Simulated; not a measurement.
Ta$_{2}$CS$_{2}$: ab initio molecular dynamics

Method: DFT PBE+D3(BJ), scalar-relativistic, plane waves, PAW. Settings: plane waves to 420 eV, k-mesh 3×3×2 (shifted by 0.0, 0.0, 0.5 steps), Fermi–Dirac smearing 0.052 eV. The mesh is coarse. Spin–orbit coupling is left out, which matters for the heavy elements here. No spin polarisation.

20 atoms, starting at 1.01 times the perfect crystal's volume (space group P-3m1); Langevin thermostat at 600 K (friction 0.02 fs⁻¹), fixed cell; 76 steps of 2 fs. The run is short and not equilibrated. The crystal has no gap, and so coarse a mesh can leave errors of tens of meV/atom and of a GPa or more.

First frame:

```
Ta C S
1.0
     3.26428   -5.65390    0.00000
     3.26428    5.65390    0.00000
     0.00000    0.00000    8.47799
Ta C S
8 4 8
Cartesian
  3.2643 -1.8846 7.2883
  1.6321 0.9423 7.2883
  4.8964 0.9423 7.2883
  3.2643 3.7693 7.2883
  1.6321 -0.9423 1.1897
  3.2643 -3.7693 1.1897
  3.2643 1.8846 1.1897
  4.8964 -0.9423 1.1897
  1.6321 2.8270 0.0000
  3.2643 0.0000 0.0000
  0.0000 0.0000 0.0000
  1.6321 -2.8270 0.0000
  1.6321 -0.9423 5.6598
  3.2643 -3.7693 5.6598
  3.2643 1.8846 5.6598
  4.8964 -0.9423 5.6598
  3.2643 -1.8846 2.8182
  1.6321 0.9423 2.8182
  4.8964 0.9423 2.8182
  3.2643 3.7693 2.8182
```

| Property | Result |
| --- | --- |
| Mean temperature over the second half | 529 K |
| Mean pressure over the second half (kinetic part included) | 0.7 GPa |
| Mean potential energy above the perfect crystal (relaxed, at volume ratio 1; besides heat the difference comes from the crystal's own forces of up to 0.16 eV/Å; the free energy holds the electrons' entropy) | 68 meV/atom |
| Mean-square drift of C from first to last step (mean shift of all atoms removed) | 0.01 Å² |
| Mean-square drift of S from first to last step (mean shift of all atoms removed) | 0.04 Å² |
| Mean-square drift of Ta from first to last step (mean shift of all atoms removed) | 0.01 Å² |

Pair distribution functions g(r), second half of the run, up to half the cell's height:

```
r (Å) C-Ta S-Ta
 1.95   0.0   0.0
 2.05   0.7   0.0
 2.15  16.2   0.0
 2.25  16.8   0.0
 2.35   4.2   1.9
 2.45   0.1   5.9
 2.55   0.0   5.4
 2.65   0.0   1.4
 2.75   0.0   0.4
```

Along the run (potential energy from its first value; pressure with the kinetic part):

```tsv
t (fs)	T (K)	ΔE_pot (meV/atom)	P (GPa)
0.0	570	0.0	-1.5
6.0	576	12.1	-1.4
12.0	384	33.3	-1.2
18.0	305	42.6	-1.0
24.0	258	45.0	-0.8
30.0	288	42.0	-0.4
36.0	416	38.6	0.0
42.0	508	39.2	0.7
48.0	376	42.0	1.0
54.0	422	44.9	1.3
60.0	405	48.1	1.8
66.0	428	55.1	2.3
72.0	361	62.3	2.4
78.0	452	59.4	1.8
84.0	515	52.1	1.2
90.0	500	50.1	0.6
96.0	547	56.7	0.2
102.0	460	66.8	-0.3
108.0	518	67.5	-0.5
114.0	623	64.3	-0.5
120.0	559	67.6	-0.3
126.0	525	69.1	0.1
132.0	582	65.6	0.6
138.0	537	72.8	1.3
144.0	522	84.6	2.2
150.0	505	96.4	2.9
```

Cost: 1 run of about 35 core-minutes (earlier runs that led there not counted), on Arm Neoverse V1 (shared hosts).